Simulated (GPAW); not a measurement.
Al2Pt:

```
Pt Al
1.0
     0.00000    2.95500    2.95500
     2.95500    0.00000    2.95500
     2.95500    2.95500    0.00000
Pt Al
1 2
Direct
  0.00000 0.00000 0.00000
  0.75000 0.75000 0.75000
  0.25000 0.25000 0.25000
```

- Program: GPAW 26.7.0
- Task: relaxation of cell and atoms
- Functional: PBEsol
- Dispersion: D3
- Potentials or basis: PAW data sets generated in the run's folder for this functional
- Cutoff: 600 eV
- Basis: pw
- k mesh: 8 × 8 × 8
- Occupations: fermi-dirac, width 0.05 eV
- Spin: no spin polarisation

At the start: pressure -4.0 GPa; volume 17.20 Å³/atom.

How do energy, volume and symmetry change on relaxing?

Over 3 steps the energy falls by 6.6 meV/atom and the volume is 16.68 Å³/atom (-3.0 %); space group Fm-3m (No. 225, to 0.05 Å).

Step by step:
```
step  energy change (eV)  largest force (eV/Å)  pressure (GPa)  volume (Å³)
   1              0.0000                0.0000           -4.04        51.61
   2             -0.0073                0.0000           -3.25        51.29
   3             -0.0197                0.0000            0.13        50.05
```

Final structure:
```cif
data_structure
_symmetry_space_group_name_H-M 'P 1'
_symmetry_Int_Tables_number 1
_cell_length_a 4.1364
_cell_length_b 4.1364
_cell_length_c 4.1364
_cell_angle_alpha 60.000
_cell_angle_beta 60.000
_cell_angle_gamma 60.000
_cell_volume 50.05
loop_
_atom_site_label
_atom_site_type_symbol
_atom_site_fract_x
_atom_site_fract_y
_atom_site_fract_z
_atom_site_occupancy
Pt1 Pt 0.00000 0.00000 0.00000 1
Al1 Al 0.75000 0.75000 0.75000 1
Al2 Al 0.25000 0.25000 0.25000 1
```

Caveat: the real-space grid changes only in steps as the cell moves; pairwise dispersion overbinds metals, which lowers pressure and volume.

The PBEsol+D3 cell relaxation behind this (3 atoms in its input) needed 57 s (wall time) on one thread of Arm Neoverse V2. The host was shared with other jobs, which can slow a run.
